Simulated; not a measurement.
Input file:

```yaml
crystal:
  lattice:
    - [2.600716, -3.627861, 0.0]
    - [2.600716, 3.627861, 0.0]
    - [-0.93099, 0.0, 4.141623]
  atoms:
    - { symbol: C, position: [0.5831954054, 0.5785783597, 0.2276574579] }
    - { symbol: S, position: [0.311682, 0.311682, 0.998505] }
    - { symbol: O, position: [0.783742, 0.783742, 0.436429] }
basis:
  ecutwfc: 420
kpoints:
  mp_grid: { grid: [6, 6, 6] }
hamiltonian:
  xc: pbesol
scf:
  occupations: { method: gaussian, width: 0.02 }
output:
  forces: true
  stress: true
  eigenvalues: true
```

Run as
```bash
dft run input.yaml --threads 1 --pin off --max-ram 1331MiB --backend cpu --events-out ev --progress --plain --runs-dir out
```

Computed with DFT PBEsol, scalar-relativistic, plane waves, PAW.

Part of what the program printed, abridged:

```
Pseudopotentials: kind: paw
Pseudopotential: C, paw, valence charge 4, recommended cutoff 420 eV (normal)
Pseudopotential: S, paw, valence charge 6, recommended cutoff 420 eV (normal)
Pseudopotential: O, paw, valence charge 6, recommended cutoff 420 eV (normal)
Functional definition: PBEsol
Crystal: 3 atoms, lattice volume = 78.153 Å³
Basis set: ecut = 420 eV, 1521 PW (Γ), exchange–correlation on 60×60×60 points (8 copies of the dense FFT grid, shifted against one another)
Bands: 12, of which v1, the nominal top of the filled ones, is band 8 counted from 1 (7 counted from 0)
Symmetry: 1 space group operations
Space group: P1 (ITA 1), of the structure as read, at distance tolerance 4.3e-5 Å
k-points: 112 of 216 (time reversal used)
Initial density: superposition of atomic densities (neutral atoms: chi_scale 0, normalization atom), corrected by the library's trained network
Initial wavefunctions: pseudopotential atomic-orbital guess
Functional: x = pbesol(κ = 0.804, μ = 0.12345679), c = pbesol(β = 0.046)
SCF iter   1: F=—  HF=-1691.103401 eV  |F-HF|=—  |Δ(HF+E_count)|=         —  Δρ=4.85e-3  dr2=2.32e-2  ethr=1.77e-3  ⟨swp⟩=6.1  Hψ=9839  notcnv=0
SCF iter   2: F=—  HF=-1691.101423 eV  |F-HF|=—  |Δ(HF+E_count)|=   1.98e-3  Δρ=3.31e-3  dr2=1.72e-2  ethr=1.45e-4  ⟨swp⟩=3.8  Hψ=3696  notcnv=0
SCF iter   3: F=—  HF=-1691.098025 eV  |F-HF|=—  |Δ(HF+E_count)|=   3.40e-3  Δρ=1.23e-3  dr2=7.78e-4  ethr=1.07e-4  ⟨swp⟩=3.0  Hψ=2416  notcnv=0
SCF iter   4: F=—  HF=-1691.098729 eV  |F-HF|=—  |Δ(HF+E_count)|=   7.05e-4  Δρ=6.64e-4  dr2=3.94e-4  ethr=4.86e-6  ⟨swp⟩=2.1  Hψ=2607  notcnv=0
SCF iter   5: F=—  HF=-1691.098771 eV  |F-HF|=—  |Δ(HF+E_count)|=   4.17e-5  Δρ=1.97e-4  dr2=1.92e-5  ethr=2.46e-6  ⟨swp⟩=2.7  Hψ=2377  notcnv=0
SCF iter   6: F=—  HF=-1691.098832 eV  |F-HF|=—  |Δ(HF+E_count)|=   6.09e-5  Δρ=5.39e-5  dr2=1.39e-6  ethr=1.20e-7  ⟨swp⟩=2.1  Hψ=2126  notcnv=0
SCF iter   7: F=-1691.098838 eV  HF=-1691.098838 eV  |F-HF|=1.57e-7  |Δ(HF+E_count)|=   6.29e-6  Δρ=9.43e-6  dr2=3.96e-8  ethr=6.25e-10  ⟨swp⟩=5.0  Hψ=7668  notcnv=0
SCF 1 converged in 7 iterations: F = -1691.098838 eV  dr2 = 3.96e-8
SCF converged after 7 iterations
Free energy (F): -1691.098838 eV
Harris-Foulkes:  -1691.098838 eV  (|F-HF|=1.57e-7)
Internal energy: -1691.098838 eV  (E = F + TS)
E sigma→0 (E₀):  -1691.098838 eV
Fermi energy:    0.360059 eV
--- Per-component energies (eV) ---
  E_band       = -136.228488
  E_kinetic    = 363.588691
  E_local      = -1049.924099  (includes V_loc(G=0)·N_el)
  E_nonlocal   = 105.687354
  E_hartree    = 362.473902
  E_xc         = -211.863873
  E_vxc        = -233.448114  (∫ρ·V_xc dr)
  E_paw        = -831.567978  (= ΣΔE_a)
  E_vpaw       = -47.081939  (= ΣTr[D̂ρ^β])
  E_aug_tail   = 0.002395  (compensation charges beyond the density's cutoff)
  E_ewald      = -429.613568
  E_core_change = 0.118338  (= ΣΔE_core)
  E_smearing   =  0.000000  (= −TS)
--- Forces (eV/Å), atoms counted from 1 ---
  atom   1  C      3.83044285     0.17384871     4.45623000
  atom   2  S     -1.32455682    -0.04364462    -1.43943881
  atom   3  O     -2.50574534    -0.13020963    -3.01672260
--- Stress (GPa, compression-positive) ---
       -1.054374      -0.132487      -1.855650
       -0.132487      -0.128614      -0.151106
       -1.855653      -0.151105      -2.650164
  P = ⅓ Tr σ = -1.2777 GPa (-12.777 kbar)
--- Band table (eV; the first three rows and the last of 112) ---
  k-point 0: bands = ["-22.1410", "-15.6024", "-8.2568", "-5.8528", "-5.6913", "-5.5963", "-2.2615", "-2.1250", "2.7720", "2.9071", "3.8348", "6.6348"]
  k-point 1: bands = ["-22.1378", "-15.6019", "-8.1635", "-6.0068", "-5.6856", "-5.6666", "-2.3278", "-2.1164", "2.8483", "2.9658", "4.3087", "6.6724"]
  k-point 2: bands = ["-22.1314", "-15.6008", "-7.9302", "-6.3640", "-5.7909", "-5.6731", "-2.4612", "-2.0983", "3.0406", "3.1691", "5.3385", "6.7614"]
  k-point 111: bands = ["-22.1191", "-15.5562", "-7.8215", "-6.4675", "-5.9798", "-5.9487", "-2.5245", "-2.4670", "3.5081", "3.5851", "6.1454", "7.1044"]
```

Self-consistency was reached.

The cell holds molecules, and where no dispersion correction was added their binding is poorly described.

The PBEsol single point behind this (3 atoms in its input) needed 13 s on one thread (processor not recorded). The program was a development build.
